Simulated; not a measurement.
## Gradients around a point defect in HfO2 with Bi replacing Hf

Defect: Bi replacing Hf, cell charge -1, 24 atoms; a supercell of HfO2 (fluorite type, Fm-3m) built from a structure deposited in the COD, with the ions relaxed around the defect (PBE).

```cif
data_Hf7BiO16
_symmetry_space_group_name_H-M 'Fm-3m'
_symmetry_Int_Tables_number 225
_cell_length_a 10.2300
_cell_length_b 10.2300
_cell_length_c 10.2300
_cell_angle_alpha 90.000
_cell_angle_beta 90.000
_cell_angle_gamma 90.000
loop_
_atom_site_label
_atom_site_type_symbol
_atom_site_symmetry_multiplicity
_atom_site_Wyckoff_symbol
_atom_site_fract_x
_atom_site_fract_y
_atom_site_fract_z
Bi Bi 4 a 0.0000 0.0000 0.0000
Hf2 Hf 24 d 0.2500 0.2500 0.0000
Hf8 Hf 4 b 0.5000 0.5000 0.5000
O9 O 32 f 0.1326 0.1326 0.1326
O12 O 32 f 0.6229 0.3771 0.3771
```

One atom of each set is listed; the run and its k-mesh use a cell of 24 atoms with edges of 7.23, 7.23, 7.23 Å.

Computed with an electronic-structure code: DFT, PBE, plane waves and PAW, scalar-relativistic, 420 eV cutoff, Γ-centred 3×3×3 k-points, Fermi–Dirac smearing 0.01 eV, cell charge -1.

V_zz is the principal component of the electric field gradient with the largest magnitude, η = (V_xx − V_yy)/V_zz and C_Q = eQV_zz/h.

Moments used: Q(209Bi) = -516.0 mb; Q(17O) = -25.58 mb; Q(177Hf) = 3365 mb.

(1) What gradients do the nuclei at and around the defect feel?

Answers

(1) The run is not spin-polarised.

| site | atoms alike | distance (Å) | to the next image (Å) | V_zz (10²¹ V/m²) | η | C_Q (MHz) |
| --- | --- | --- | --- | --- | --- | --- |
| Bi | 1 | 0.00 | 7.23 | 0.00 | – | 0 |
| O9 | 8 | 2.35 | 5.49 | 0.22 | 0.00 | -0.137 |
| Hf2 | 6 | 3.62 | 3.62 | 6.79 | 0.78 | 553 |
| O12 | 8 | 4.25 | 4.25 | -1.30 | 0.00 | 0.805 |
| Hf8 | 1 | 5.12 | 5.12 | 0.00 | – | 0 |

In the pure host every site is cubic and has no gradient, so all of these come from the defect and its images.

The impurity has 8 O at 2.35 Å.

The defect repeats with the cell of 24 atoms, so it feels its images. Hf2, O12 and Hf8 lie about as near to a second image as to the first, so V_zz and η there (zeros too) aren't those beside a lone defect. The relaxation keeps the site symmetry m-3m of the start, so the impurity can't leave its site; a start off the site could end lower. This high-symmetry form of HfO2 is unstable when cold, to shifts of the oxygen columns, towards the tetragonal form. The symmetry of the cell holds that distortion back, wholly or in part, and it would change the field gradients, the more the larger the distortion. A uniform background compensates the cell's charge. Without spin–orbit coupling the gradients at and beside Bi and Hf can be off by some per cent, at some sites by more.

Run time: the run behind this (24 atoms in its input) took 64 s on one thread of Arm Neoverse V1, with a peak memory of 0.74 GiB. Launch command: `dft run input.yaml --threads 1 --pin off --max-ram 3072MiB --backend cpu --events-out ev --progress --plain --runs-dir out`. The machine was shared, so the time is rough. The program was a development build.
